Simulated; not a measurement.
A crystal relaxed with r2SCAN in a plane-wave code has space group Fm-3m (No. 225) and a = 5.306 Å.

```
atom  site       x       y       z
  Xx    4a  0.0000  0.0000  0.0000
   N    4b  0.5000  0.0000  0.0000
```

r2SCAN gives a direct gap of 0.20 eV at X. The HSE06 gap is direct at X: 0.79 eV. Meshes: r2SCAN 8×8×8, HSE06 6×6×6.

Problem. Which element is Xx?
A. La
B. Lu
C. Y
D. Sc

Solution. A. Xx is La: a 2-atom cell of LaN started from a crystallographic database. La is surrounded by 6 N at 2.65 Å; N is surrounded by 6 La at 2.65 Å.

The values are computed, spin-unpolarised, and not measurements.

Spin-orbit coupling is left out.

The meshes of the hybrids are coarse, so their gaps aren't converged to the digits shown.

Timing: 7 timed runs behind this (inputs of 2 atoms) took 1.8 s to 1.7 min of wall time each (median 5.3 s), on 2 threads of Arm Neoverse N1. The hosts were shared, so the times are rough. The program was a development build.
